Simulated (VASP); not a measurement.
The system is ZrBrN.

```xyz
6
Lattice="3.6197 0.0000 0.0000 0.0000 4.1193 0.0000 0.0000 0.0000 9.0224" Properties=species:S:1:pos:R:3 pbc="T T T"
Zr    1.8099    0.0000    8.1381
Zr    0.0000    2.0596    0.8842
Br    1.8099    2.0596    2.9761
Br    0.0000    0.0000    6.0463
N     1.8099    2.0596    8.7471
N     0.0000    0.0000    0.2753
```

The cell is a database's computed one.

```yaml
Program: VASP 6.6.1
Task: relaxation of cell and atoms
Functional: RPBE
Potentials_or_basis: VASP PAW PBE potentials, release 64 (Zr_sv, Br, N)
Cutoff: 600 eV
k_mesh: 5 × 5 × 3
Occupations: fermi-dirac, width 0.05 eV
Spin: no spin polarisation
```

At the start: pressure 3.2 GPa; volume 22.42 Å³/atom.

Problem. How do energy, volume and symmetry change on relaxing?

Solution. Over 20 steps the energy falls by 17.5 meV/atom and the volume is 25.71 Å³/atom (+14.7 %); space group Pmmn (No. 59, to 0.05 Å).

Step by step:
```
step  energy change (eV)  largest force (eV/Å)  pressure (GPa)  volume (Å³)
   1              0.0000                0.1559            3.17       134.53
   2              0.0103                0.5757           -3.02       143.35
   3             -0.0397                0.2456            0.06       138.59
   4             -0.0449                0.1808            0.06       139.15
   5             -0.0460                0.2457            0.06       139.59
   6             -0.0499                0.2190            0.03       140.05
   7             -0.0568                0.1392           -0.01       141.42
   8             -0.0576                0.1556           -0.01       142.08
   9             -0.0610                0.1409           -0.03       142.42
  10             -0.0702                0.0969           -0.05       143.44
  11             -0.0836                0.0236           -0.09       145.47
  12             -0.0926                0.1569           -0.02       149.53
  13             -0.0997                0.1219            0.27       151.15
  14             -0.1005                0.1552            0.43       152.04
  15             -0.1013                0.0900           -0.48       155.68
  16             -0.1032                0.0636           -0.07       154.01
  17             -0.1043                0.0299            0.00       154.09
  18             -0.1044                0.0479            0.03       154.12
  19             -0.1048                0.0240            0.05       154.29
  20             -0.1048                0.0172            0.04       154.26
```

Final structure:
```
Zr Br N
1.0
     3.65427    0.00000    0.00000
     0.00000    4.17132    0.00000
     0.00000    0.00000   10.12026
Zr Br N
2 2 2
Direct
  0.50000 0.00000 0.91304
  0.00000 0.50000 0.08696
  0.50000 0.50000 0.29647
  0.00000 0.00000 0.70353
  0.50000 0.50000 0.97220
  0.00000 0.00000 0.02780
```

Caveat: the PAW data sets were made with another functional, which shifts forces and pressure a little; this functional lacks dispersion, which binds the layers, so the pressure and a relaxed spacing across them are unreliable.

The RPBE cell relaxation behind this (6 atoms in its input) needed 25 min of wall time on one MPI rank of AMD EPYC 7R43 (Zen 3). Launch command: `mpirun -np 1 vasp_std > vasp.out`. The host was shared, so the time is rough.
